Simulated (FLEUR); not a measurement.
# MgSi (P4/mmm) in FLEUR: notebook

Runs on MgSi. Level: PBE. Tasks: single point.

Program: FLEUR MaX-R8.1 (later development tree). These are calculated values, not measurements. Logs are shortened: lines on timing, memory, paths and dates and some standing lists are left out, and cuts for length are marked.

## Step 1: The crystal as given

It takes space group P4/mmm (No. 123, tetragonal). Conventional cell: a = 2.908 Å, b = 2.908 Å, c = 4.103 Å, α = 90.00°, β = 90.00°, γ = 90.00°. Si (site symmetry 4/mmm) has 8 Mg at 2.90 Å and 4 Si at 2.91 Å as nearest neighbours. Around Mg (site symmetry 4/mmm) lie 8 Si at 2.90 Å and 4 Mg at 2.91 Å.

The cell comes from a database or a generator and needn't be the stable form of this composition.

## Step 2: Single point, PBE

inp.xml

```xml
<?xml version="1.0" encoding="UTF-8" standalone="no"?>
<fleurInput fleurInputVersion="0.39">
   <comment>
      MgSi                                                                                                
   </comment>
   <calculationSetup>
      <cutoffs Kmax="3.5" Gmax="17.5" GmaxXC="17.5" numbands="0"/>
      <scfLoop itmax="60" minDistance="0.00001" maxIterBroyd="15" imix="Anderson" alpha="0.05" precondParam="0.0" spinf="2.0" sdNocoIR="T"/>
      <coreElectrons ctail="T" frcor="F" kcrel="0" coretail_lmax="0"/>
      <xcFunctional name="pbe" relativisticCorrections="F"/>
      <magnetism jspins="1"/>
      <soc l_soc="F" theta="0.0" phi="0.0" spav="F"/>
      <expertModes spex="0" secvar="F"/>
      <geometryOptimization l_f="F" forcealpha="1.0" forcemix="BFGS" epsdisp="0.00001" epsforce="0.00001"/>
      <ldaU l_linMix="F" mixParam="0.05" spinf="1.0"/>
   </calculationSetup>
   <cell>
      <bzIntegration valenceElectrons="22.0" mode="hist" fermiSmearingEnergy="0.00183747">
         <kPointListSelection listName="default-1"/>
         <!-- k-points included here -->
         <xi:include xmlns:xi="http://www.w3.org/2001/XInclude" href="kpts.xml"> </xi:include>
      </bzIntegration>
      <!-- symmetry operations included here -->
      <xi:include xmlns:xi="http://www.w3.org/2001/XInclude" href="sym.xml"> </xi:include>
      <bulkLattice scale="1.0">
         <bravaisMatrix>
            <row-1>    5.4960681224298922     0.0000000000000000     0.0000000000000000</row-1>
            <row-2>    0.0000000000000000     5.4960681224298922     0.0000000000000000</row-2>
            <row-3>    0.0000000000000000     0.0000000000000000     7.7543532022890034</row-3>
         </bravaisMatrix>
      </bulkLattice>
   </cell>
   <atomSpecies>
      <species name="Silicon (Si)" element="Si" atomicNumber="14">
         <mtSphere radius="2.52" gridPoints="839" logIncrement="0.014"/>
         <atomicCutoffs lmax="9" lnonsphr="7"/>
         <electronConfig flipSpins="F">
            <coreConfig>(1s1/2)</coreConfig>
            <valenceConfig>(2s1/2) (2p1/2) (2p3/2) (3s1/2) (3p1/2) (3p3/2)</valenceConfig>
            <stateOccupation state="(3p1/2)" spinUp="0.333333" spinDown="0.333333"/>
            <stateOccupation state="(3p3/2)" spinUp="0.666667" spinDown="0.666667"/>
         </electronConfig>
         <energyParameters s="3" p="3" d="3" f="4"/>
         <lo type="SCLO" l="0" n="2" eDeriv="0"/>
         <lo type="SCLO" l="1" n="2" eDeriv="0"/>
         <lo type="SCLO" l="2" n="3" eDeriv="2"/>
         <lo type="SCLO" l="3" n="4" eDeriv="2"/>
      </species>
      <species name="Magnesium (Mg)" element="Mg" atomicNumber="12">
         <mtSphere radius="2.52" gridPoints="839" logIncrement="0.014"/>
         <atomicCutoffs lmax="9" lnonsphr="7"/>
         <electronConfig flipSpins="F">
            <coreConfig>(1s1/2)</coreConfig>
            <valenceConfig>(2s1/2) (2p1/2) (2p3/2) (3s1/2)</valenceConfig>
         </electronConfig>
         <energyParameters s="3" p="2" d="3" f="4"/>
         <lo type="SCLO" l="0" n="2" eDeriv="0"/>
         <lo type="HELO" l="1" n="3" eDeriv="0"/>
         <lo type="HELO" l="1" n="3" eDeriv="1"/>
         <lo type="SCLO" l="2" n="3" eDeriv="2"/>
         <lo type="SCLO" l="3" n="4" eDeriv="2"/>
      </species>
   </atomSpecies>
   <atomGroups>
      <atomGroup species="Silicon (Si)">
         <relPos label="                   1">1.000/2.000 1.000/2.000 1.000/2.000</relPos>
         <force calculate="T" relaxXYZ="TTT"/>
      </atomGroup>
      <atomGroup species="Magnesium (Mg)">
         <relPos label="                   2">.0000000000 .0000000000 .0000000000</relPos>
         <force calculate="T" relaxXYZ="TTT"/>
      </atomGroup>
   </atomGroups>
   <output dos="F" band="F" slice="F">
      <checks vchk="F" cdinf="F"/>
      <bandDOS minEnergy="-.5*Htr" maxEnergy="0.5*Htr" sigma="0.015" storeEVData="T"/>
      <vacuumDOS vacdos="F" integ="F" star="F" nstars="0" locx1="0.0" locy1="0.0" locx2="0.0" locy2="0.0" nstm="0" tworkf="0.0"/>
      <unfoldingBand unfoldBand="F" supercellX="1" supercellY="1" supercellZ="1"/>
      <plotting iplot="0" polar="F">
         <plot TwoD="T" vec1="  1.0  0.0  0.0" vec2="  0.0  1.0  0.0" vec3="  0.0  0.0  1.0" zero="  0.0  0.0  0.0" file="plot"/>
      </plotting>
      <chargeDensitySlicing numkpt="0" minEigenval="0.0" maxEigenval="0.0" nnne="0" pallst="F"/>
      <specialOutput eonly="F"/>
      <moessbauerParams electricFieldGradient="T" isomerShift="T" coreHyperfine="T" valenceHyperfine="T"/>
      <magneticCircularDichroism mcd="F" energyLo="-10.0" energyUp="0.0"/>
   </output>
  <!-- We include the file relax.xml here to enable relaxations (see documentation) -->
  <xi:include xmlns:xi="http://www.w3.org/2001/XInclude" href="relax.xml"> <xi:fallback/> </xi:include>
</fleurInput>
```

crystal.txt

```
MgSi
&input cartesian=F /
2.9083940000  0.0000000000  0.0000000000
0.0000000000  2.9083940000  0.0000000000
0.0000000000  0.0000000000  4.1034270000
1.8897261246
1.0 1.0 1.0

2
14 0.5000000000  0.5000000000  0.5000000000
12 0.0000000000  0.0000000000  0.0000000000

&kpt div1=9 div2=9 div3=7 gamma=T /
```

Potentials or basis: all-electron, FLAPW.

Launch:

```sh
> inpgen -f crystal.txt -profile veryFastHighL
> # inp.xml edited to the form shown
> fleur_MPI
```

Standard output:

```text
Welcome to FLEUR        (www.flapw.de)
      MaX-Release 8.1          (www.max-centre.eu)

 ========== k-point set info ==========
 Selected k-point list: default-1
 k-point list type: mesh
 9 x 9 x 7
 Number of k points: 60

 ------------Calculation Setup---------------------------
 Number of MPI-tasks      :            1
 Number of PE/node        :            1
 Number of OMP-threads    :            1
 Most efficient MPI parallelization for:
           1           2           3           4           5           6          10          12          15          20          30          60
 Additional eigenvalue parallelization possible
 Number of basis functions:          250
 Approximate size of matrices (H+S) per k-point:         0.001 GB
 --------------------------------------------------------
 Iteration:     1   Distance:       4.27567101 me/bohr^3
 Iteration:     2   Distance:       3.97597146 me/bohr^3
 Iteration:     3   Distance:       2.01118963 me/bohr^3
 Iteration:     4   Distance:       2.84986095 me/bohr^3
 Iteration:     5   Distance:       0.36272706 me/bohr^3
 Iteration:     6   Distance:       0.09083177 me/bohr^3
 Iteration:     7   Distance:       0.12013535 me/bohr^3
 Iteration:     8   Distance:       0.04800157 me/bohr^3
 Iteration:     9   Distance:       0.01844077 me/bohr^3
 Iteration:    10   Distance:       0.00256779 me/bohr^3
 Iteration:    11   Distance:       0.00239438 me/bohr^3
 Iteration:    12   Distance:       0.00022739 me/bohr^3
 Iteration:    13   Distance:       0.00009341 me/bohr^3
 Iteration:    14   Distance:       0.00001990 me/bohr^3
 Iteration:    15   Distance:       0.00000070 me/bohr^3

 ********************************************************************
 Run finished successfully
 Stop message:
   all done
 ********************************************************************
```

Wall time 21 s (1 thread of Arm Neoverse V2, shared host); peak memory 0.07 GiB.

What came out:

| Item | Value |
| --- | --- |
| Free energy | -13343.4300 eV |
| Band gap on the k mesh | none (metal or under the smearing width) |
| Valence electrons inside the program's atomic spheres | Si 10.87; Mg 8.93 (radii Si 2.52, Mg 2.52 bohr) |

Core levels (eV from the Fermi level):
```tsv
atom	levels
1 Si	1s1/2 -1780.6
2 Mg	1s1/2 -1255.7
```

## Step 3: Single point, PBE

Edit inp.xml of step 2 so:

```diff
@@ -6,3 +6,3 @@
    <calculationSetup>
-      <cutoffs Kmax="3.5" Gmax="17.5" GmaxXC="17.5" numbands="0"/>
+      <cutoffs Kmax="4.0" Gmax="20.0" GmaxXC="20.0" numbands="0"/>
       <scfLoop itmax="60" minDistance="0.00001" maxIterBroyd="15" imix="Anderson" alpha="0.05" precondParam="0.0" spinf="2.0" sdNocoIR="T"/>
@@ -35,3 +35,3 @@
          <mtSphere radius="2.52" gridPoints="839" logIncrement="0.014"/>
-         <atomicCutoffs lmax="9" lnonsphr="7"/>
+         <atomicCutoffs lmax="7" lnonsphr="5"/>
          <electronConfig flipSpins="F">
@@ -50,3 +50,3 @@
          <mtSphere radius="2.52" gridPoints="839" logIncrement="0.014"/>
-         <atomicCutoffs lmax="9" lnonsphr="7"/>
+         <atomicCutoffs lmax="7" lnonsphr="5"/>
          <electronConfig flipSpins="F">
```

crystal.txt is that of step 2.

Potentials or basis: all-electron, FLAPW.

Launch:

```sh
> inpgen -f crystal.txt -profile fast
> # inp.xml edited to the form shown
> fleur_MPI
```

Standard output:

```text
Welcome to FLEUR        (www.flapw.de)
      MaX-Release 8.1          (www.max-centre.eu)

 ========== k-point set info ==========
 Selected k-point list: default-1
 k-point list type: mesh
 9 x 9 x 7
 Number of k points: 60

 ------------Calculation Setup---------------------------
 Number of MPI-tasks      :            1
 Number of PE/node        :            1
 Number of OMP-threads    :            1
 Most efficient MPI parallelization for:
           1           2           3           4           5           6          10          12          15          20          30          60
 Additional eigenvalue parallelization possible
 Number of basis functions:          334
 Approximate size of matrices (H+S) per k-point:         0.002 GB
 --------------------------------------------------------
 Iteration:     1   Distance:       4.27166027 me/bohr^3
 Iteration:     2   Distance:       3.97283691 me/bohr^3
 Iteration:     3   Distance:       2.01275911 me/bohr^3
 Iteration:     4   Distance:       2.87116551 me/bohr^3
 Iteration:     5   Distance:       0.36398366 me/bohr^3
 Iteration:     6   Distance:       0.09524165 me/bohr^3
 Iteration:     7   Distance:       0.11984880 me/bohr^3
 Iteration:     8   Distance:       0.04922367 me/bohr^3
 Iteration:     9   Distance:       0.01825074 me/bohr^3
 Iteration:    10   Distance:       0.00250904 me/bohr^3
 Iteration:    11   Distance:       0.00233768 me/bohr^3
 Iteration:    12   Distance:       0.00022724 me/bohr^3
 Iteration:    13   Distance:       0.00009770 me/bohr^3
 Iteration:    14   Distance:       0.00002081 me/bohr^3
 Iteration:    15   Distance:       0.00000070 me/bohr^3

 ********************************************************************
 Run finished successfully
 Stop message:
   all done
 ********************************************************************
```

out.xml (last iteration):

```text
<iteration numberForCurrentRun="   15" overallNumber="   15">
         <energyParameters units="Htr">
            <atomicEP atomType="1" spin="1" branch="3s" branchLowest="-4.68" branchHighest="0.57" value="-0.0226939863"/>
            <atomicEP atomType="1" spin="1" branch="3p" branchLowest="-3.06" branchHighest="1.01" value="0.1880226516"/>
            <atomicEP atomType="1" spin="1" branch="3d" branchLowest="-9.99" branchHighest="1.51" value="0.4036800124"/>
[... 93 lines left out ...]
            </atomTypeDependentContributions>
            <tkbTimesEntropy value="0.0002647277"/>
            <freeEnergy value="-490.3619860801"/>
            <extrapolationTo0K value="-490.3618537163"/>
         </totalEnergy>
         <densityConvergence units="me/bohr^3">
            <chargeDensity spin="1" distance="0.0000006977"/>
         </densityConvergence>
      </iteration>
```

It took 25 s on 1 thread of Arm Neoverse V2, shared host; peak memory 0.07 GiB.

Results:

* Free energy: -13343.4294 eV
* Band gap on the k mesh: none (metal or under the smearing width)
* Valence electrons inside the program's atomic spheres: Si 10.87; Mg 8.93 (radii Si 2.52, Mg 2.52 bohr)

Levels at points of the mesh, in eV from the Fermi level:
```csv
k point,band 7,band 8,band 9,band 10,band 11,band 12,band 13,band 14,band 15,band 16
"(0.00, 0.00, 0.00)",-42.82,-42.82,-11.13,-2.71,-0.86,4.48,4.48,5.56,8.53,12.58
```

Core levels (eV from the Fermi level):
| atom | levels |
| --- | --- |
| 1 Si | 1s1/2 -1780.6 |
| 2 Mg | 1s1/2 -1255.7 |

## Step 4: Single point, PBE

Edit inp.xml of step 3 so:

```diff
@@ -6,3 +6,3 @@
    <calculationSetup>
-      <cutoffs Kmax="4.0" Gmax="20.0" GmaxXC="20.0" numbands="0"/>
+      <cutoffs Kmax="4.5" Gmax="22.5" GmaxXC="22.5" numbands="0"/>
       <scfLoop itmax="60" minDistance="0.00001" maxIterBroyd="15" imix="Anderson" alpha="0.05" precondParam="0.0" spinf="2.0" sdNocoIR="T"/>
@@ -35,3 +35,3 @@
          <mtSphere radius="2.52" gridPoints="839" logIncrement="0.014"/>
-         <atomicCutoffs lmax="7" lnonsphr="5"/>
+         <atomicCutoffs lmax="10" lnonsphr="8"/>
          <electronConfig flipSpins="F">
@@ -50,3 +50,3 @@
          <mtSphere radius="2.52" gridPoints="839" logIncrement="0.014"/>
-         <atomicCutoffs lmax="7" lnonsphr="5"/>
+         <atomicCutoffs lmax="10" lnonsphr="8"/>
          <electronConfig flipSpins="F">
```

crystal.txt is that of step 3.

Potentials or basis: all-electron, FLAPW.

Launch:

```sh
> inpgen -f crystal.txt -profile moderate
> # inp.xml edited to the form shown
> fleur_MPI
```

Standard output:

```text
Welcome to FLEUR        (www.flapw.de)
      MaX-Release 8.1          (www.max-centre.eu)

 ========== k-point set info ==========
 Selected k-point list: default-1
 k-point list type: mesh
 9 x 9 x 7
 Number of k points: 60

 ------------Calculation Setup---------------------------
 Number of MPI-tasks      :            1
 Number of PE/node        :            1
 Number of OMP-threads    :            1
 Most efficient MPI parallelization for:
           1           2           3           4           5           6          10          12          15          20          30          60
 Additional eigenvalue parallelization possible
 Number of basis functions:          446
 Approximate size of matrices (H+S) per k-point:         0.003 GB
 --------------------------------------------------------
 Iteration:     1   Distance:       4.27176381 me/bohr^3
 Iteration:     2   Distance:       3.97313686 me/bohr^3
 Iteration:     3   Distance:       2.01365893 me/bohr^3
 Iteration:     4   Distance:       2.87098283 me/bohr^3
 Iteration:     5   Distance:       0.36459141 me/bohr^3
 Iteration:     6   Distance:       0.09346223 me/bohr^3
 Iteration:     7   Distance:       0.11941243 me/bohr^3
 Iteration:     8   Distance:       0.04855928 me/bohr^3
 Iteration:     9   Distance:       0.01836895 me/bohr^3
 Iteration:    10   Distance:       0.00255564 me/bohr^3
 Iteration:    11   Distance:       0.00239652 me/bohr^3
 Iteration:    12   Distance:       0.00023300 me/bohr^3
 Iteration:    13   Distance:       0.00009691 me/bohr^3
 Iteration:    14   Distance:       0.00002002 me/bohr^3
 Iteration:    15   Distance:       0.00000072 me/bohr^3

 ********************************************************************
 Run finished successfully
 Stop message:
   all done
 ********************************************************************
```

It took 59 s on 1 thread of Arm Neoverse V2, shared host; peak memory 0.08 GiB.

Results:

* Free energy: -13343.4315 eV
* Band gap on the k mesh: none (metal or under the smearing width)
* Valence electrons inside the program's atomic spheres: Si 10.87; Mg 8.93 (radii Si 2.52, Mg 2.52 bohr)

Levels at points of the mesh, in eV from the Fermi level:
| k point | band 9 | band 10 | band 11 | band 12 | band 13 | band 14 |
| --- | --- | --- | --- | --- | --- | --- |
| (0.00, 0.00, 0.00) | -11.13 | -2.71 | -0.86 | 4.48 | 4.48 | 5.55 |

Core levels (eV from the Fermi level):
```tsv
atom	levels
1 Si	1s1/2 -1780.6
2 Mg	1s1/2 -1255.7
```

## Step 5: Summary

```csv
inpgen profile,gmax,lmax,lnonsphr,kmax,gap on the mesh (eV)
veryFastHighL,17.5 1/bohr,"Si 9, Mg 9","Si 7, Mg 7",3.5 1/bohr,none
fast,20 1/bohr,"Si 7, Mg 7","Si 5, Mg 5",4 1/bohr,none
moderate,22.5 1/bohr,"Si 10, Mg 10","Si 8, Mg 8",4.5 1/bohr,none
```

Alike in all rows: task single point; level PBE; potentials or basis all-electron, FLAPW; no spin polarisation; cell as given; k mesh 9 × 9 × 7; smearing fermi-dirac 0.05 eV.

Every run on the cell as given and a fine mesh finds a metal.

Compare energies only between runs with the same functional and basis.
